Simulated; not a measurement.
How the gradients follow the element M in K3H5Pt and its analogues

Computed with an electronic-structure code: DFT, PBE, plane waves and PAW, scalar-relativistic, 420 eV cutoff. The cells come from the Materials Project (computed, not necessarily observed phases), with the atoms as given. Forces reach 0.2 eV/Å in them. Spin–orbit coupling is left out, which moves gradients at and beside heavy atoms (Cs, Pt) by some per cent and at some sites by far more. All compounds take space group P4/mbm with the same Wyckoff sites and nearly the same cell shape, and differ in the element M (K, Rb, Cs). Sites are named by their Wyckoff letter. V_zz in 10²¹ V/m².

| M | compound | source | cell edges (Å) | first shell of H on k | H on k: V_zz (η) | Pt on d: V_zz (η) | M on a: V_zz (η) |
| --- | --- | --- | --- | --- | --- | --- | --- |
| K | K3H5Pt | MP | 7.360, 5.714 | 1 Pt at 1.65 Å; also 5 K at 2.72–3.18 Å | ? | ? | ? |
| Rb | Rb3H5Pt | MP | 7.734, 5.955 | 1 Pt at 1.65 Å; also 5 Rb at 2.92–3.35 Å | 1.30 (0.04) | 64.2 (0.06) | -1.77 (0.00) |
| Cs | Cs3H5Pt | MP | 8.164, 6.247 | 1 Pt at 1.65 Å; also 3 Cs at 3.13–3.15 Å | 1.28 (0.04) | 63.7 (0.06) | -2.45 (0.00) |

(1) Estimate the values withheld for K3H5Pt.

## Answers

(1) H on k: 1.32 (0.04); Pt on d: 65.1 (0.06); K on a: -0.76 (0.00).

Time and hardware: 3 timed runs behind this (inputs of 18 atoms) needed 16 to 66 s of wall time each, on one thread of various Arm Neoverse and Intel Xeon processors. Launch command: `dft run input.yaml --threads 1 --pin off --max-ram 2560MiB --backend cpu --events-out ev --progress --plain --runs-dir out`. The hosts were shared with other jobs. The program was a development build.
